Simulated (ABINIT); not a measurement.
A run of ABINIT 10.8.3 (patched build) is set up as follows.

Contents of run.abi:

```
# Pseudopotentials
pp_dirpath "./"
pseudos "Sc.upf, F.upf"

# Structure
acell 3*1.0 Angstrom
rprim
     4.0124500000     0.0000000000     0.0000000000
     0.0000000000     4.0124500000     0.0000000000
     0.0000000000     0.0000000000     4.0124500000
ntypat 2
znucl 21 9
natom 4
typat 1 2 2 2
xcart
     0.0000000000     0.0000000000     0.0000000000
     0.0000000000     0.0000000000     3.7912157944
     0.0000000000     3.7912157944     0.0000000000
     3.7912157944     0.0000000000     0.0000000000

# Plane-wave basis
ecut 36.0

# k points
kptopt 1
ngkpt 5 5 5
nshiftk 1
shiftk 0.0 0.0 0.0

# Exchange and correlation
ixc 11

# Bands and occupations
nband 20
occopt 3
tsmear 0.00183747

# SCF cycle
nstep 100
tolvrs 1.0e-10

# Output
iomode 3
prtwf 0
prtden 0
prteig 0
prtebands 0
enunit 2
```

Potentials or basis: PseudoDojo NC SR PBE v0.4.1 standard.

The run is started by

```console
$ mpirun --bind-to none -np 4 abinit run.abi > log 2>&1
```

(1) Predict the band gap on the k mesh.

Answers

(1) 6.43 eV, indirect (least direct gap 6.91 eV).

Caveat: an odd mesh through Γ misses points on the zone boundary, where band edges often lie.

Timing: the PBE single point behind this (4 atoms in its input) took 13 s of wall time on 4 MPI ranks of Arm Neoverse V1. The host was shared with other jobs.
